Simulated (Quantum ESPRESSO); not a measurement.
Set up this calculation in Quantum ESPRESSO 7.5, as the native input.

```yaml
Task: single point
Functional: PBE0
Potentials_or_basis: SG15 PBE 1.2
Cutoff: 952 eV
Density_cutoff: 3810 eV
k_mesh: 5 × 5 × 5
Occupations: fixed
Spin: no spin polarisation
q_mesh_for_exact_exchange: 5 × 5 × 5
Cutoff_for_exact_exchange: 1904.8 eV
Mixing_beta: 0.5
Most_SCF_iterations: 120
SCF_threshold: 1e-07 Ry
```

The system is ZnS.

```
CELL_PARAMETERS angstrom
0.00000 2.70200 2.70200
2.70200 0.00000 2.70200
2.70200 2.70200 0.00000
ATOMIC_POSITIONS crystal
Zn 0.75000 0.75000 0.75000
S 0.00000 0.00000 0.00000
```

One way to write it, as run:

pw.in

```
&CONTROL
  calculation = 'scf'
  prefix = 'pwscf'
  outdir = './tmp'
  pseudo_dir = './pseudo'
  tprnfor = .true.
  disk_io = 'nowf'
/
&SYSTEM
  ibrav = 0
  nat = 2
  ntyp = 2
  ecutwfc = 70
  nbnd = 17
  input_dft = 'pbe0'
  occupations = 'fixed'
  nqx1 = 5
  nqx2 = 5
  nqx3 = 5
  ecutfock = 140
/
&ELECTRONS
  conv_thr = 1d-07
  electron_maxstep = 120
  mixing_beta = 0.5
  adaptive_thr = .true.
/
ATOMIC_SPECIES
Zn    65.3800 Zn_ONCV_PBE-1.2.upf
S     32.0600 S_ONCV_PBE-1.2.upf
CELL_PARAMETERS angstrom
   0.0000000000    2.7020000000    2.7020000000
   2.7020000000    0.0000000000    2.7020000000
   2.7020000000    2.7020000000    0.0000000000
ATOMIC_POSITIONS angstrom
Zn     4.0530000000    4.0530000000    4.0530000000
S      0.0000000000    0.0000000000    0.0000000000
K_POINTS automatic
5 5 5 0 0 0
```

Potentials or basis: SG15 PBE 1.2.

Launch:

```bash
$ OMP_NUM_THREADS=1 mpirun -n 2 pw.x -nk 2 -in pw.in > pw.out
```

Results of the run:

The band gap on the k mesh is 3.95 eV, direct.

Run time: 11 min on 2 MPI ranks on Arm Neoverse V1 (shared host), peak memory 1.4 GiB a rank.
